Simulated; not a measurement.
Here is a calculation.

File input.yaml:

```yaml
crystal:
  lattice:
    - [3.5098476785, 0.0, 0.0]
    - [-1.7549238393, 3.039617253, 0.0]
    - [0.0, 0.0, 6.59959885]
  atoms:
    - { symbol: Ta, position: [-0.017149, -0.009596, -0.002805] }
    - { symbol: Se, position: [0.325534, 0.678516, 0.244613] }
    - { symbol: Se, position: [0.66716, 0.334827, 0.754363] }
hamiltonian:
  xc: pbe
  pseudopotentials: { kind: paw }
kpoints:
  mp_grid: { grid: [9, 9, 4] }
scf:
  occupations: { method: fermi_dirac, width: 0.05 }
output:
  forces: true
  stress: true
  eigenvalues: true
```

Potentials or basis: built-in PAW.

The run is started by

```console
$ dft run input.yaml --threads 2 --pin off --max-ram 5120MiB --backend cpu --events-out ev --progress --plain --runs-dir out
```

Predict the largest force.

0.658 eV/Å.

What does it give for the band gap on the k mesh?

None (metal or under the smearing width).

Estimate the pressure.

2.0 GPa.

Forces in eV/Å, atoms in the order of the input:
```
Ta   0.119  0.291  0.309
Se   0.105 -0.237  0.307
Se  -0.223 -0.054 -0.616
```

The run has no spin-orbit coupling, so splittings on Ta are missing.
